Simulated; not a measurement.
# A series in volume scale on TiRu

Results calculated with an electronic-structure code, not measured. Periodic Kohn-Sham DFT of a crystal at fixed atoms, scaled to volume_scale times the given cell; pressure positive in compression, energy less spherical unpolarised free atoms, largest_vzz the field gradient of largest size among the nuclei.

The cell before it is scaled or strained (space group Pm-3m, No. 221):
```
CELL_PARAMETERS angstrom
3.06960 0.00000 0.00000
0.00000 3.06960 0.00000
0.00000 0.00000 3.06960
ATOMIC_POSITIONS crystal
Ti 0.00000 0.00000 0.00000
Ru 0.50000 0.50000 0.50000
```

Settings of every row: method frozen-core PAW; functional PBEsol; relativity scalar; k mesh 11x11x11; filling fermi-dirac; smearing width 0.05 eV; wave cutoff 420 eV; paw set soft_2.

Atom start moment: 0 on all atoms.

Limits: PAW files made with PBE; the cell comes from a prototype or a list of computed structures and needn't be the stable phase.

| row | volume scale | V (Å³/atom) | pressure (GPa) |
| --- | --- | --- | --- |
| 1 | 0.95 | 13.738 | 7.005 |
| 2 | 0.975 | 14.1 | ? |
| 3 | 1 | 14.461 | -5.138 |
| 4 | 1.025 | 14.823 | -10.068 |
| 5 | 1.05 | 15.185 | -14.368 |

Question: what pressure should row 2 give?

Worked fit of pressure. Take u = (V_r/V)^(2/3) − 1 with V_r = 14.642 Å³ an atom, which is twice the finite (Eulerian) strain; such expansions in the strain, on which the Birch-Murnaghan equation of state is built, carry the rest volume and the bulk modulus. The shown rows have u = 0.0434, 0.00833, -0.00816, -0.02398. Least squares give pressure = −7.6906 + 299.762 × u + 894.53 × u² GPa; a straight line predicts inner rows, each left out in turn, worse (root mean square 0.62 against 0.018 GPa). The rows lie off it by 0.001, -0.006, 0.009, -0.003 (root mean square 0.0056 GPa). The pressure vanishes at u = 0.0239, or V = 14.13 Å³ an atom, and there the bulk modulus at fixed shape and fractions is B = −V dP/dV = (2/3)(1 + u) dP/du = 234 GPa. The withheld row has u = 0.02547, so the fit gives −7.6906 + 299.762 × (0.02547) + 894.53 × (0.02547)² = 0.525 GPa.

The calculation gave 0.517 GPa. The fit lies 0.008 GPa (1.5 % of the value, 0.037 % of the column's range) above it; its largest miss of a shown row is 0.009 GPa.

Timing: 5 timed runs behind this (inputs of 2 atoms) took 3.9 to 17 s of wall time each (median 4.7 s), on one thread (processor not recorded). Launch command: `dft run input.yaml --threads 1 --pin off --max-ram 2048MiB --backend cpu --events-out ev --progress --plain --runs-dir out`. The program was a development build.
